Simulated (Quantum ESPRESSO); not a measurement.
# HfBe2 in Quantum ESPRESSO: convergence with k mesh

Input of the first run (k mesh 1 × 1 × 1); the others differ in this setting and in those tied to it:

The input pw.in:

```
&CONTROL
  calculation = 'scf'
  prefix = 'pwscf'
  outdir = './tmp'
  pseudo_dir = './pseudo'
  tprnfor = .true.
  tstress = .true.
  disk_io = 'nowf'
/
&SYSTEM
  ibrav = 0
  nat = 3
  ntyp = 2
  ecutwfc = 88
  nbnd = 16
  occupations = 'smearing'
  smearing = 'fd'
  degauss = 0.00999582
/
&ELECTRONS
  conv_thr = 6d-10
  electron_maxstep = 120
  mixing_beta = 0.5
/
ATOMIC_SPECIES
Hf   178.4900 Hf.upf
Be     9.0122 Be.upf
CELL_PARAMETERS angstrom
   3.7795013321    0.0000000000    0.0000000000
  -1.8897506660    3.2731441672    0.0000000000
   0.0000000000    0.0000000000    3.1699582000
ATOMIC_POSITIONS crystal
Hf     0.0000000000    0.0000000000    0.0000000000
Be     0.6666666667    0.3333333333    0.5000000000
Be     0.3333333333    0.6666666667    0.5000000000
K_POINTS automatic
1 1 1 0 0 0
```

Potentials or basis: PseudoDojo 0.5 SR PBE standard.

Run with:

```sh
$ OMP_NUM_THREADS=1 pw.x -in pw.in > pw.out
```

The cell comes from a database or a generator and needn't be the stable form of this composition.

Hardware: 1 thread of Arm Neoverse V1, on a shared host.

```csv
k mesh,"energy less the tightest run, at zero smearing (meV/atom)",pressure (GPa),gap on the mesh (eV),SCF cycles,CPU time (s),peak memory (GiB)
1 × 1 × 1,175.93,-23.60,2.834,11,2,0.07
2 × 2 × 2,-83.79,0.18,0.000,9,4.5,0.07
4 × 4 × 4,14.03,1.11,0.000,8,11,0.08
5 × 5 × 5,-5.72,0.96,0.000,8,13,0.08
6 × 6 × 6,-4.54,1.08,0.000,8,24,0.09
7 × 7 × 7,0.44,1.19,0.000,8,27,0.1
8 × 8 × 8,0.48,1.17,0.000,8,42,0.11
10 × 10 × 10,-0.57,1.15,0.000,8,71,0.14
11 × 11 × 11,0.00,1.15,0.000,8,80,0.16
```

Against the tightest run, the energy stays within 1 meV/atom from 7 × 7 × 7 on; the pressure stays within 0.1 GPa from 6 × 6 × 6 on; the gap on the mesh stays within 0.01 eV from 2 × 2 × 2 on. Meshes of other sizes hit other points, so gaps and Fermi surfaces needn't settle smoothly. The tightest run that finished is the yardstick and may itself not be fully converged.

The run has no spin-orbit coupling, so splittings on Hf are missing.

Quantum ESPRESSO was version 7.5.
